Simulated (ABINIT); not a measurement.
The system is PIr2.

```
CELL_PARAMETERS angstrom
0.00000 2.76750 2.76750
2.76750 0.00000 2.76750
2.76750 2.76750 0.00000
ATOMIC_POSITIONS crystal
Ir 0.75000 0.75000 0.75000
Ir 0.25000 0.25000 0.25000
P 0.00000 0.00000 0.00000
```

Base run:

```yaml
Program: ABINIT 10.8.3 (patched build)
Functional: r2SCAN
Potentials_or_basis: JTH PAW PBE v2.0
Cutoff: 653 eV
k_mesh: 6 × 6 × 6
Occupations: fermi-dirac, width 0.05 eV
Spin: no spin polarisation
```

Its results: band gap on the k mesh none (metal or under the smearing width); pressure 3.5 GPa.

Question: The run is repeated on the same cell with these changes: k mesh from 6 × 6 × 6 to 3 × 3 × 3. What comes out?

Answer: Band gap on the k mesh none (metal or under the smearing width); pressure 3.9 GPa.

Caveats: some runs use coarse meshes; the PAW data sets were made with another functional, which shifts forces and pressure a little.

Of two timed runs behind this (r2SCAN single point; inputs of 3 atoms), the shorter needed 35 s of wall time and the longer 93 s, on one thread of Arm Neoverse V1. Launch command: `abinit run.abi > log 2>&1`. The hosts were shared, so the times are rough.
